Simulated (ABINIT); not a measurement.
The system is TiPd.

```
CELL_PARAMETERS angstrom
3.18000 0.00000 0.00000
0.00000 3.18000 0.00000
0.00000 0.00000 3.18000
ATOMIC_POSITIONS crystal
Pd 0.00000 0.00000 0.00000
Ti 0.50000 0.50000 0.50000
```

Base run:

| Property | Result |
| --- | --- |
| Program | ABINIT 10.8.3 (patched build) |
| Functional | rPW86PBE |
| Potentials or basis | JTH PAW PBE v2.0 |
| Cutoff | 599 eV |
| k mesh | 8 × 8 × 8 |
| Occupations | fermi-dirac, width 0.05 eV |
| Spin | no spin polarisation |

Its results: band gap on the k mesh none (metal or under the smearing width); pressure 6.0 GPa.

Question: After a change of settings the same cell gave: band gap on the k mesh none (metal or under the smearing width); pressure 2.4 GPa. Which change was it?
A. functional from rPW86PBE to revPBE
B. functional from rPW86PBE to PBE; k mesh from 8 × 8 × 8 to 5 × 5 × 5
C. functional from rPW86PBE to LDA; potentials or basis from JTH PAW PBE v2.0 to PseudoDojo NC SR LDA v0.4 stringent; cutoff from 599 eV to 1143 eV
D. functional from rPW86PBE to PBEsol; potentials or basis from JTH PAW PBE v2.0 to PseudoDojo NC SR PBEsol v0.4.1 standard; cutoff from 599 eV to 1143 eV

Answer: A.

Caveats: the PAW data sets were made with another functional, which shifts forces and pressure a little.

Wall time of the runs with 2 atoms in the input: PBE single point (2 runs), 23 to 33 s each; revPBE band structure, 77 s; rPW86PBE band structure, 1.8 min; PBEsol band structure (2 runs), 1.9 min each; LDA band structure (2 runs), 2.1 min each. They ran on one thread of Arm Neoverse V1. The times give a sense of scale, and aren't a controlled comparison. The hosts were shared with other jobs.
